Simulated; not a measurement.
Runs of the program on MoS2. The cell holds a slab with vacuum, 6 atoms: a = 3.185 Å, b = 3.185 Å, c = 21.671 Å, α = 90.00°, β = 90.00°, γ = 120.00°.

```csv
task,level,cell,cutoff (eV),points for each segment of the path,gap on the mesh (eV),relaxed volume (Å³/atom)
band structure,BLYP,as given,420,14,(b),-
relaxation of cell and atoms,BLYP+D3(BJ),relaxed,420,-,0.71,17.27
relaxation of cell and atoms,r2SCAN+rVV10,relaxed,500,-,1.44,30.92
relaxation of cell and atoms,PBEsol,relaxed,420,-,1.44,(a)
relaxation of cell and atoms,r2SCAN+D4,relaxed,500,-,1.43,31.08
```

Alike in all rows: potentials or basis built-in PAW; no spin polarisation; k mesh 10 × 10 × 2; smearing fermi-dirac 0.05 eV.

Task: Fill in the values left out.

Result: (a) 30.71; (b) 1.37.

Caveats: the PAW data sets come from PBE, with cores solved anew for the run's functional, which leaves a small shift of forces and pressure; the plane-wave basis is chosen anew once the cell has moved, so the energies of steps on either side of that aren't comparable (some runs); the potentials were made for another functional, which shifts forces and pressure (some runs); the k mesh misses the band edges, so the gap on the mesh is wider than the one along the path (some runs); the volume moved by over 15 % (some runs).

A k mesh can miss the band edges, and the runs leave out spin-orbit coupling on Mo.

Not every run made on this cell is shown here.

Cost: 5 timed runs behind this (inputs of 6 atoms) took 34 to 88 s of wall time each (median 64 s), on 2 threads of various AMD EPYC, Arm Neoverse and Intel Xeon processors. For example: BLYP band structure, 34 s; PBEsol cell relaxation, 63 s; r2SCAN+D4 cell relaxation, 64 s; BLYP+D3(BJ) cell relaxation, 88 s. Each time covers all that its run computed. The hosts were shared, so the times are rough. The program was a development build.
